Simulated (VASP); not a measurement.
HBr under changes of volume

One of the cells (24.219 Å³/atom); the others are scaled copies at fixed shape and fractional positions:

```
Br H
1.0
     0.00000    2.83868    3.05158
     2.79589    0.00000    3.05158
     2.79589    2.83868    0.00000
Br H
1 1
Cartesian
  2.7959 2.8387 3.0516
  0.0000 0.0000 0.0000
```

| Quantity | Value |
| --- | --- |
| Program | VASP 6.6.1 |
| Functional | PBE |
| Potentials or basis | VASP PAW PBE potentials, release 64 (Br, H) |
| Cutoff | 520 eV |
| k mesh | 8 × 8 × 8 |
| Occupations | fermi-dirac, width 0.05 eV |
| Spin | no spin polarisation |

| volume (Å³/atom) | energy over the lowest point (meV/atom) | pressure (GPa) |
| --- | --- | --- |
| 22.320 | 0.00 | -7.2 |
| 22.795 | 21.06 | -7.1 |
| 23.269 | 42.06 | -7.1 |
| 24.219 | ? | ? |
| 24.694 | 104.29 | -6.9 |
| 25.169 | 124.67 | -6.9 |

Problem. What does the run at 24.219 Å³/atom give?

Solution. Energy over the lowest point 83.71 meV/atom; pressure -7.0 GPa.

Worked out: A Birch-Murnaghan fit of order 3 (a polynomial in V^(-2/3)) to the other rows has no minimum within the range. It gives 83.72 meV/atom at 24.219 Å³/atom, against the run's 83.71, and -dE/dV = -7.0 GPa, against -7.0.

Energies are extrapolated to zero smearing.

Timing: 6 timed runs behind this (PBE equation of state; inputs of 2 atoms) took 33 to 48 s of wall time each (median 44 s), on one MPI rank of Intel Xeon Platinum 8488C (Sapphire Rapids). Launch command: `mpirun -np 1 vasp_std > vasp.out`. The hosts were shared, so the times are rough.
